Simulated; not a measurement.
Crystal: LaTe2.

```
La Te
1.0
     4.55600    0.00000    0.00000
     0.00000    4.55600    0.00000
     0.00000    0.00000    9.17600
La Te
2 4
Cartesian
  0.0000 2.2780 6.6526
  2.2780 0.0000 2.5234
  0.0000 2.2780 3.3217
  2.2780 0.0000 5.8543
  2.2780 2.2780 0.0000
  0.0000 0.0000 0.0000
```

Base run:

```yaml
Program: an electronic-structure code
Functional: LDA
Potentials_or_basis: built-in PAW
Cutoff: "420 eV (not typed: the program's choice for these potentials)"
k_mesh: 5 × 5 × 3
Occupations: fermi-dirac, width 0.05 eV
Spin: spin-orbit coupling, no magnetisation
```

Its results: band gap on the k mesh none (metal or under the smearing width); pressure -3.3 GPa; largest force 0.112 eV/Å.

Question: The run is repeated on the same cell with these changes: functional from LDA to PBE. What comes out?

Answer: Band gap on the k mesh none (metal or under the smearing width); pressure 0.8 GPa; largest force 0.137 eV/Å.

PBE binds less tightly than LDA, so the same cell stands under more pressure.

Caveats: the PAW data sets come from PBE, with cores solved anew for the run's functional, which leaves a small shift of forces and pressure (some runs).

Wall time of the runs with 6 atoms in the input: PBE band structure with spin-orbit coupling, 2.5 min; LDA band structure with spin-orbit coupling, 2.6 min. They ran on 2 threads of AMD EPYC 9R05 (Zen 5). The times give a sense of scale, and aren't a controlled comparison. The hosts were shared, so the times are rough. The program was a development build.
